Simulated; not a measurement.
TiMo: what symmetry allows forces and stress to be

```yaml
crystal:
  lattice:
    - [1.55926, -2.41030, 0.00000]
    - [1.42222, 2.31777, 0.00000]
    - [0.00000, 0.00000, 4.02798]
  atoms:
    - { symbol: Ti, position: [0.50000, 0.50000, 0.47647] }
    - { symbol: Mo, position: [0.00000, 0.00000, 0.02353] }
```

These are results of an electronic-structure code, DFT PBEsol, scalar-relativistic, plane waves, PAW, not measurements.

Plane waves to 420 eV, a k mesh through Γ of 14×14×10 on the computed 2-atom cell and Gaussian smearing (0.10 eV); no spin polarisation.

This distorted cell has space group P2, with 2 operations.

Problem. Without a calculation: in which directions can each atom feel a force?

Solution. A force must be left unchanged by every operation that keeps its atom in place, so it lies in the space that those operations leave fixed. Atoms that the group maps onto each other feel forces of one size.
```tsv
atom	site symmetry	operations at the site	equivalent to atom	allowed force (Cartesian)
Ti1	2	2	1	along (0.00, 0.00, 1.00)
Mo2	2	2	2	along (0.00, 0.00, 1.00)
```

That leaves 2 independent force components of 6, tied by 1 condition that the forces sum to zero, so 1 remains. A relaxation in this cell that keeps the symmetry moves the atoms in these directions alone.

Problem. And the stress tensor?

Solution. It must be invariant under the point group, which leaves 4 independent components: yz, xz vanish.

Problem. Do the computed values obey this?

Solution. Yes. Forces (eV/Å):
```
Ti1  0.000  0.000  2.126
Mo2  0.000  0.000 -2.126
```

Stress (GPa, compression positive, xx yy zz yz xz xy): 28.62 11.73 25.76 0.00 0.00 3.92. The program imposes the same operations on density, forces and stress, so this confirms the analysis and is no independent test of the calculation.

The PBEsol single point behind this (2 atoms in its input) needed 24 s (wall time) on one thread (processor not recorded). The program was a development build.
